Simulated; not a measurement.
**Cu3Sn: properties at the relaxed cell**

An exercise on one series of results from a longer session: the logs are not shown, and one member is left open.

Method: DFT PBEsol, scalar-relativistic, plane waves, PAW.

1 further run of the same task is left out (set aside as unsound or not needed).

### Starting point

Symmetry: Pmmn, No. 59, orthorhombic system. The conventional cell has a = 4.237 Å, b = 5.444 Å, c = 4.798 Å, α = 90.00°, β = 90.00°, γ = 90.00°. Around Cu (site symmetry mm2) lie 6 Cu at 2.56 to 2.60 Å and 4 Sn at 2.73 Å. Cu (site symmetry m) is surrounded by 7 Cu at 2.56 to 2.76 Å and 4 Sn at 2.69 to 2.75 Å. Around Sn (site symmetry mm2) lie 12 Cu at 2.69 to 2.75 Å.

Structure file:

```cif
data_structure
_symmetry_space_group_name_H-M 'Pmmn:1'
_symmetry_Int_Tables_number 59
_cell_length_a 4.2374
_cell_length_b 5.4440
_cell_length_c 4.7979
_cell_angle_alpha 90.000
_cell_angle_beta 90.000
_cell_angle_gamma 90.000
_cell_volume 110.68
loop_
_atom_site_label
_atom_site_type_symbol
_atom_site_symmetry_multiplicity
_atom_site_Wyckoff_symbol
_atom_site_fract_x
_atom_site_fract_y
_atom_site_fract_z
_atom_site_occupancy
Cu1 Cu 2 b 0.50000 0.00000 0.29579 1
Cu2 Cu 4 e 0.00000 0.24620 0.15379 1
Sn1 Sn 2 a 0.00000 0.00000 0.65406 1
```

This cell was relaxed beforehand with the same method: volume 13.84 Å³/atom, gap on the mesh none (metal).

Set-up of the first run:

Contents of input.yaml:

```yaml
crystal:
  lattice:
    - [4.1946436757, 0.0, 0.0]
    - [0.0, 5.3889940476, 0.0]
    - [0.0, 0.0, 4.7494236917]
  atoms:
    - { symbol: Cu, position: [0.5, 0.0, 0.2957914502] }
    - { symbol: Cu, position: [0.0, 0.5, 0.7042085498] }
    - { symbol: Cu, position: [0.0, 0.2461964951, 0.1537894969] }
    - { symbol: Cu, position: [0.0, 0.7538035049, 0.1537894969] }
    - { symbol: Cu, position: [0.5, 0.7461964951, 0.8462105031] }
    - { symbol: Cu, position: [0.5, 0.2538035049, 0.8462105031] }
    - { symbol: Sn, position: [0.0, 0.0, 0.6540621863] }
    - { symbol: Sn, position: [0.5, 0.5, 0.3459378137] }
basis:
  ecutwfc: 420
kpoints:
  mp_grid: { grid: [8, 8, 8] }
hamiltonian:
  xc: pbesol
scf:
  occupations: { method: gaussian, width: 0.1 }
output:
  forces: true
  stress: true
  eigenvalues: true
relax:
  adjacent_minimum: "off"
  f_tol: 0.01
  max_steps: 30
  cell: { stress_tol: 0.1, fix: [volume] }
```

Run with:

```
dft run input.yaml --threads 2 --pin off --max-ram 5120MiB --backend cpu --events-out ev --progress --plain --runs-dir out
```

Among the steps run: Point at V/V0 = 0.97; Volume × 1.03; Volume × 0.94; Volume × 1.06; The cell scaled to 0.91 of its volume; The cell scaled to 1.10 of its volume; Point at V/V0 = 0.88.

One table of the session follows, with a row left open; its other results are not shown here.

It belongs to the step «Equation of state». 

```
volume (Å³/atom)  energy above the lowest point (meV/atom)  pressure (GPa)
          12.175                                     102.3           22.68
          12.590                                      53.5           15.28
          13.005                                      22.2            9.15
          13.420                                         ?               ?
          13.835                                       0.0            0.00
          14.250                                       4.5           -3.43
          14.665                                      17.1           -6.26
          15.219                                      44.1           -9.19
```

Q: Estimate the row for volume (Å³/atom) = 13.420 from the others.

Worked estimate for «energy above the lowest point (meV/atom)». A straight line through the neighbours (13.005, 22.2) and (13.835, 0.0) gives 22.2 + (0.0 − 22.2) × (13.420 − 13.005) / (13.835 − 13.005) = 11.1; a parabola fitted to 4 rows on both sides gives 5.1.

**Answer.** energy above the lowest point (meV/atom): 5.2; pressure (GPa): 4.12. In «energy above the lowest point (meV/atom)» the line misses by +5.9 and the parabola by -0.1.

Cost: 7 of the runs behind this (PBEsol fixed-volume relaxation; inputs of 8 atoms) took 71 s to 4.2 min of wall time each (median 3.1 min), on 2 threads of AMD EPYC 9R45 (Zen 5) or Arm Neoverse V2. The hosts were shared, so the times are rough. The program was a development build.
